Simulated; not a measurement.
How much do the gradients of InBi with Si replacing Bi depend on the method?

Cell: a supercell of InBi (space group P4/nmm) built from a Materials Project structure (computed, not necessarily an observed phase), with the ions relaxed around the defect (PBE).

Space group P4mm (No. 99); a = 9.8216, c = 10.4446 Å.

```csv
site,Wyckoff,site symmetry,x,y,z
In1,4f,.m.,0.5000,0.7354,0.0144
In2,4f,.m.,0.5000,0.7494,0.4954
In5,4e,.m.,0.0000,0.7466,0.9933
In6,4e,.m.,0.0000,0.7507,0.5028
Si,1b,4mm,0.5000,0.5000,0.1707
Bi18,1b,4mm,0.5000,0.5000,0.6937
Bi19,2c,2mm.,0.5000,0.0000,0.1799
Bi20,2c,2mm.,0.5000,0.0000,0.6909
Bi23,1a,4mm,0.0000,0.0000,0.1751
Bi24,1a,4mm,0.0000,0.0000,0.6892
Bi25,4d,..m,0.2475,0.7525,0.3163
Bi26,4d,..m,0.2566,0.7434,0.8102
```

One atom of each set is listed.

First run. Level of theory: DFT, PBE, plane waves and PAW, scalar-relativistic, 420 eV cutoff, Γ-centred 2×2×2 k-points, Fermi–Dirac smearing 0.01 eV, cell charge -1.

```
site  V_zz (10²¹ V/m²)     η
 In1             -6.47  0.28
 In2              3.54  0.82
 In5              1.26  0.79
 In6              0.96  0.10
  Si             -1.16  0.00
Bi18            -11.23  0.00
Bi19              7.80  0.58
Bi20             10.62  0.29
Bi23             -2.67  0.00
Bi24             -3.83  0.00
Bi25             -4.59  0.16
Bi26            -11.82  0.08
```

Second run. The same atoms and settings, except that the functional is r2SCAN and the cutoff is 500 eV.

Task: What does the second run give?

Result: 

| site | V_zz | η | change of V_zz |
| --- | --- | --- | --- |
| In1 | -6.76 | 0.29 | -0.29 |
| In2 | 2.92 | 0.76 | -0.62 |
| In5 | 0.96 | 0.74 | -0.30 |
| In6 | 0.94 | 0.69 | -0.02 |
| Si | -1.07 | 0.00 | +0.09 |
| Bi18 | -5.02 | 0.00 | +6.21 |
| Bi19 | 6.84 | 0.77 | -0.96 |
| Bi20 | 4.96 | 0.69 | -5.66 |
| Bi23 | -2.46 | 0.00 | +0.21 |
| Bi24 | -3.27 | 0.00 | +0.56 |
| Bi25 | -4.13 | 0.38 | +0.46 |
| Bi26 | -8.43 | 0.24 | +3.39 |

The largest change of V_zz is on Bi18, from -11.23 to -5.02. In per cent, |V_zz| changes by -18 to +5 on In, -55 to -8 on Bi (all sites that start above 2). Where |V_zz| stays above 0.1 and the axes keep their order, η moves most on Bi20, from 0.29 to 0.69. On Bi25, In6 V_xx and V_yy change places (or their axes turn by over 50°), so the two values of η hide a larger change.

The run isn't spin-polarised, and a state with spin may lie lower. The defect repeats with the cell of 32 atoms, so it feels its images: sites between two images don't show the values beside a lone defect, and zeros or small values of η there can come from the images' arrangement. Bi and In carry a gradient in the pure host already, so the values there aren't the defect's effect alone. The relaxation keeps the site symmetry 4mm of the start, so the impurity can move only along its axis; a distortion that would localise the partly filled state isn't explored. A uniform background compensates the cell's charge. The defect cell has no gap above 0.1 eV on its mesh, so the values can hang on the smearing and the k-mesh. Spin–orbit coupling is left out, which by the program's warning shifts gradients at and beside heavy atoms such as Bi by some per cent, and by up to a factor of two.

Of two timed runs behind this (inputs of 32 atoms), the shorter took 1.9 min of wall time and the longer 5.4 min, on 4 threads of Arm Neoverse V1. Launch command: `dft run input.yaml --threads 4 --pin off --max-ram 8192MiB --backend cpu --events-out ev --progress --plain --runs-dir out`. The machines were shared with other jobs. The program was a development build.
